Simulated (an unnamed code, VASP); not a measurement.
# KF in VASP and in the unnamed code

```
K F
1.0
     0.00000    2.67350    2.67350
     2.67350    0.00000    2.67350
     2.67350    2.67350    0.00000
K F
1 1
Direct
  0.00000 0.00000 0.00000
  0.50000 0.50000 0.50000
```

Alike in both runs: task relaxation of cell and atoms; functional LDA; k mesh 8 × 8 × 8; occupations gaussian, width 0.02 eV; no spin polarisation.

|  | VASP | unnamed code |
| --- | --- | --- |
| version | VASP 6.6.1 | unnamed code |
| potentials or method | VASP PAW LDA potentials, release 64 (K_sv, F) | scalar-relativistic, plane waves, PAW |
| plane-wave cutoff (eV) | 600 | 420 |
| valence electrons in the cell | 16 | 16 |

```csv
,VASP,unnamed code,unnamed code less VASP
"gap on the k mesh at the Fermi level, each at its own relaxed structure (eV)",6.34,6.37,+0.029
relaxed volume (Å³/atom),17.24,17.20,-0.039
relaxed cell length with the largest relative difference (Å),3.653,3.650,-0.0027
energy change over the relaxation (meV/atom),-23,-23,-0.8
```

A k mesh can miss the band edges. LDA usually gives volumes a few per cent too small. Zero-point motion and thermal expansion aren't in these numbers.

How long it took:

|  | VASP | unnamed code |
| --- | --- | --- |
| wall time | not given | 11 s |
| run on | 1 core | 1 thread |
| processor | AMD EPYC 7R13 (Zen 3) | Arm Neoverse N1 |
| launch command | `mpirun -np 1 vasp_std > vasp.out` | `dft run input.yaml --threads 1 --pin off --max-ram 1228MiB --backend cpu --events-out ev --progress --plain --runs-dir out` |

Each time is that of a single run on a shared host, so it is rough. The unnamed code's time covers its whole relaxation, of 7 steps. The unnamed code was a development build.
